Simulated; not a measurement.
Li:

```xyz
1
Lattice="-1.7547 1.7547 1.7547 1.7547 -1.7547 1.7547 1.7547 1.7547 -1.7547" Properties=species:S:1:pos:R:3 pbc="T T T"
Li    0.0000    0.0000    0.0000
```

| Quantity | Value |
| --- | --- |
| Program | unnamed code |
| Task | relaxation of cell and atoms |
| Functional | BLYP |
| Dispersion | D3(BJ) |
| Potentials or basis | built-in PAW |
| Cutoff | 420 eV (not typed: the program's choice for these potentials) |
| k mesh | 11 × 11 × 11 |
| Occupations | fermi-dirac, width 0.05 eV |
| Spin | no spin polarisation |

At the start: volume 21.61 Å³/atom.

Question: Where does the relaxation end?

Answer: It ends after 6 steps and the volume is 15.72 Å³/atom (-27.3 %); space group Im-3m (No. 229, to 0.05 Å).

Step by step:
| step | energy change (eV) | largest force (eV/Å) | volume (Å³) |
| --- | --- | --- | --- |
| 1 | 0.0000 | 0.0000 | 21.61 |
| 2 | -0.0465 | 0.0000 | 19.18 |
| 3 | -0.0773 | 0.0000 | 16.41 |
| 4 | -0.0788 | 0.0000 | 15.56 |
| 5 | -0.0789 | 0.0000 | 15.72 |
| 6 | -0.0787 | 0.0000 | 15.72 |

Final structure:
```xyz
1
Lattice="-1.5780 1.5780 1.5780 1.5780 -1.5780 1.5780 1.5780 1.5780 -1.5780" Properties=species:S:1:pos:R:3 pbc="T T T"
Li    0.0000    0.0000    0.0000
```

The cell as given is a measured one (21.61 Å³/atom); BLYP+D3(BJ) puts the equilibrium volume -27.3 % from it, thermal expansion not counted.

Caveat: the potentials were made for another functional, which shifts forces and pressure; the volume moved by over 15 %; the plane-wave basis is chosen anew once the cell has moved, so the energies of steps on either side of that aren't comparable; the volume moved by -27 % from the deposited cell, more than functionals usually miss; pairwise dispersion overbinds metals, which lowers pressure and volume.

Cost: the BLYP+D3(BJ) cell relaxation behind this needed 2.2 s of wall time on 2 threads of Intel Xeon at 2.7 GHz, with a peak memory of 0.31 GiB. The command was `dft run input.yaml --threads 2 --pin off --max-ram 5632MiB --backend cpu --events-out ev --progress --plain --runs-dir out`. The host was shared with other jobs. The program was a development build.
